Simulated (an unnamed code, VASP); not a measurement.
**YN: VASP beside the unnamed code**

```
Y N
1.0
     4.10754    0.00000    0.00000
    -2.05377    3.55723    0.00000
     0.00000    0.00000    4.86451
Y N
2 2
Direct
  0.33333 0.66667 0.75000
  0.66667 0.33333 0.25000
  0.33333 0.66667 0.25000
  0.66667 0.33333 0.75000
```

Alike in both runs: task single point; functional PBE; k mesh 12 × 12 × 8; occupations gaussian, width 0.05 eV; no spin polarisation.

|  | VASP | unnamed code |
| --- | --- | --- |
| version | VASP 6.6.1 | unnamed code |
| potentials or method | VASP PAW PBE potentials, release 64 (Y_sv, N) | scalar-relativistic, plane waves, PAW |
| plane-wave cutoff (eV) | 520 | 420 |
| valence electrons in the cell | 32 | 32 |

VASP gave:

```
gap on the k mesh at the Fermi level (eV)       : 0.72
least direct gap on the mesh (eV)               : 1.11
pressure (GPa)                                  : -3.2
largest component of the traceless stress (GPa) : 3.25
```

Task: What did the unnamed code give for the same quantities?

Result: gap on the k mesh at the Fermi level (eV): 0.72; least direct gap on the mesh (eV): 1.11; pressure (GPa): -3.1; largest component of the traceless stress (GPa): 3.26.

With one functional, cell and mesh, what is left measures potentials, basis and numerics.

A k mesh can miss the band edges.
